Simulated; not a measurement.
Write a Python script for the program, Python API that makes a convergence test of the k-point mesh of EuCd, space group Pm-3m. Settings (first run): revPBE, PAW, the default cutoff (420 eV here), 2×2×2 k-points, Fermi-Dirac smearing of 0.01 eV, collinear spin. The script varies mesh: (2, 2, 2), (3, 3, 3), (4, 4, 4), (5, 5, 5), (6, 6, 6), (7, 7, 7).

Contents of `eucd.cif`:
```cif
data_EuCd
_cell_length_a 3.916854
_cell_length_b 3.916854
_cell_length_c 3.916854
_cell_angle_alpha 90.00000
_cell_angle_beta 90.00000
_cell_angle_gamma 90.00000
_symmetry_space_group_name_H-M 'P 1'
_symmetry_Int_Tables_number 1
loop_
_symmetry_equiv_pos_as_xyz
'x, y, z'
loop_
_atom_site_label
_atom_site_type_symbol
_atom_site_fract_x
_atom_site_fract_y
_atom_site_fract_z
Eu1 Eu    0.500000    0.500000    0.500000
Cd2 Cd    0.000000    0.000000    0.000000
```

`kconv_eucd.py`
```python
"""Convergence of EuCd with the k-point mesh."""

import dft as az
from ase.io import read


def main() -> None:
    atoms = read("eucd.cif")
    xtal = az.Crystal.from_ase(atoms).moments(Eu=7)

    calc = (
        xtal.calculation()
        .functional("revpbe")
        .occupations("fermi_dirac", width=0.01)
        .spin("collinear")
        .mixing("msr1")
        .scf(algorithm="density_mixing")
        .stress()
    )

    rows = []
    for value in [(2, 2, 2), (3, 3, 3), (4, 4, 4), (5, 5, 5), (6, 6, 6), (7, 7, 7)]:
        report = calc.kpoints(*value).run(threads=1).report
        rows.append((value, report["free_energy_ev"] / len(report["lattice"]["sites"]), report["n_iterations"], sum(report["stress_gpa"][i][i] for i in range(3)) / 3, report["magnetization_mub"], report["n_kpoints"]))

    print("        mesh   F/atom (eV)    iterations       P (GPa)  moment (muB)      k-points")
    for row in rows:
        print(f"{str(row[0]):>12s}  {row[1]:12.5f}  {row[2]:12d}  {row[3]:12.3f}  {row[4]:12.3f}  {row[5]:12d}")

    # differences from the last row
    for row in rows[:-1]:
        shift = 1000 * (row[1] - rows[-1][1])
        print(f"{row[0]}: {shift:+.2f} meV/atom" + ("  (within 2 meV)" if abs(shift) < 2 else ""))


if __name__ == "__main__":
    main()
```

Running `python kconv_eucd.py` prints:
```text
DeckWarning: basis.ecutwfc = 420 eV, auto-derived from the records' recommended cutoffs: set by Eu (normal level)
        mesh   F/atom (eV)    iterations       P (GPa)  moment (muB)      k-points
   (2, 2, 2)   -8517.70182            15         2.234         7.500             4
   (3, 3, 3)   -8517.52374            13         2.066         7.518             4
   (4, 4, 4)   -8517.57038            13         1.680         7.207            10
   (5, 5, 5)   -8517.62817            11         1.700         6.921            10
   (6, 6, 6)   -8517.62629            10         1.706         6.963            20
   (7, 7, 7)   -8517.60726            11         2.017         7.147            20
(2, 2, 2): -94.56 meV/atom
(3, 3, 3): +83.52 meV/atom
(4, 4, 4): +36.87 meV/atom
(5, 5, 5): -20.91 meV/atom
(6, 6, 6): -19.04 meV/atom
```
(Warnings from the package without file and line.)

What to keep in mind:
- Open f shells: without a Hubbard U, without spin-orbit coupling; the state reached hangs on the start and needn't be the lowest.
- Pressure is positive in compression.
- This cell is a computed structure, which may not be the phase found in nature.
- Shifts are counted from the finest mesh, which is itself no proven limit.

(Lines on the test bed's own set-up are left out of the output.)

Run times: 7 timed runs behind this (inputs of 2 atoms) needed 1.3 to 19 s of wall time each (median 2.9 s), on one thread (processor not recorded). The program was a development build.
